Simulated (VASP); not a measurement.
YNi2B2 under changes of volume

One of the cells (11.843 Å³/atom); the others are scaled copies at fixed shape and fractional positions:

```
CELL_PARAMETERS angstrom
-1.78638 1.78638 4.63910
1.78638 -1.78638 4.63910
1.78638 1.78638 -4.63910
ATOMIC_POSITIONS crystal
Y 0.00000 0.00000 0.00000
Ni 0.25000 0.75000 0.50000
Ni 0.75000 0.25000 0.50000
B 0.62217 0.62217 0.00000
B 0.37783 0.37783 0.00000
```

The cell comes from a database or a generator and needn't be the stable form of this composition.

```yaml
Program: VASP 6.6.1
Functional: PBE
Potentials_or_basis: VASP PAW PBE potentials, release 64 (Y_sv, Ni, B)
Cutoff: 520 eV
k_mesh: 11 × 11 × 11
Occupations: fermi-dirac, width 0.05 eV
Spin: collinear spin, ferromagnetic start
Starting_moments: "[0.0, 1.0, 1.0, 0.0, 0.0] μB"
```

```csv
volume (Å³/atom),energy over the lowest point (meV/atom),pressure (GPa),largest force (eV/Å)
10.914,19.45,11.2,0.284
11.147,?,?,?
11.379,0.00,2.6,0.061
11.843,2.92,-4.3,0.129
12.076,11.40,-7.3,0.214
12.308,23.96,-10.0,0.293
```

Q: What does the run at 11.147 Å³/atom give?

A: Energy over the lowest point 6.63 meV/atom; pressure 6.7 GPa; largest force 0.168 eV/Å.

Worked out: A Birch-Murnaghan fit of order 3 (a polynomial in V^(-2/3)) to the other rows has its minimum at 11.54 Å³/atom with B0 = V·E''(V) = 177 GPa and B' = 4.2 at fixed shape and positions, which overstates the stiffness. It gives 6.61 meV/atom at 11.147 Å³/atom, against the run's 6.63, and -dE/dV = 6.6 GPa, against 6.7.

Energies are extrapolated to zero smearing.

Run times: 6 timed runs behind this (PBE equation of state; inputs of 5 atoms) needed 7.4 to 8.3 min of wall time each (median 7.6 min), on one MPI rank of Intel Xeon 6975P-C (Granite Rapids). Launch command: `mpirun -np 1 vasp_std > vasp.out`. The hosts were shared with other jobs.
